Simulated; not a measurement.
# Cu3Pt: the cost of one run

Method: DFT PBEsol, scalar-relativistic, plane waves, PAW.

1 further run of the same task is left out (set aside as unsound or not needed).

## 1. The starting structure

The structure is cubic, space group Pm-3m (No. 221). Conventional cell: a = 3.666 Å, b = 3.666 Å, c = 3.666 Å, α = 90.00°, β = 90.00°, γ = 90.00°. Cu (site symmetry 4/mmm) has 8 Cu at 2.59 Å and 4 Pt at 2.59 Å in its first shell of neighbours. Pt (site symmetry m-3m) has 12 Cu at 2.59 Å in its first shell of neighbours.

Coordinates:

```
CELL_PARAMETERS angstrom
3.66650 0.00000 0.00000
0.00000 3.66650 0.00000
0.00000 0.00000 3.66650
ATOMIC_POSITIONS crystal
Cu 0.00000 0.50000 0.50000
Cu 0.50000 0.00000 0.50000
Cu 0.50000 0.50000 0.00000
Pt 0.00000 0.00000 0.00000
```

It is the result of an earlier relaxation at this level (volume 12.32 Å³/atom; gap on the mesh: none (metal)).

## 2. Bands, states and charges

input.yaml

```yaml
crystal:
  lattice:
    - [3.6664969603, 0.0, 0.0]
    - [0.0, 3.6664969603, 0.0]
    - [0.0, 0.0, 3.6664969603]
  atoms:
    - { symbol: Cu, position: [0.0, 0.5, 0.5] }
    - { symbol: Cu, position: [0.5, 0.0, 0.5] }
    - { symbol: Cu, position: [0.5, 0.5, 0.0] }
    - { symbol: Pt, position: [0.0, 0.0, 0.0] }
basis:
  ecutwfc: 420
kpoints:
  mp_grid: { grid: [12, 12, 12] }
  band_path:
    path:
      - [[0.0, 0.0, 0.0], [0.0, 0.5, 0.0], [0.5, 0.5, 0.0], [0.0, 0.0, 0.0], [0.5, 0.5, 0.5], [0.0, 0.5, 0.0]]
      - [[0.5, 0.5, 0.5], [0.5, 0.5, 0.0]]
    npoints: 14
hamiltonian:
  xc: pbesol
scf:
  occupations: { method: gaussian, width: 0.1 }
  n_extra_bands: 10
output:
  forces: true
  stress: true
  eigenvalues: true
  populations: true
  dos: { projected: true, de: 0.02, nscf_kmesh: { grid: [18, 18, 18] } }
  bader: true
  write_density: true
  write_potential: true
  elf: true
  volumetric_format: npy
```

Command:

```
dft run input.yaml --threads 1 --pin off --max-ram 2560MiB --backend cpu --events-out ev --progress --plain --runs-dir out
```

What time and memory should one allow on 1 thread of Intel Xeon Platinum 8175M at 2.50GHz (Skylake/Cascade Lake), shared host?

About 67 s, with a peak of 0.59 GiB.
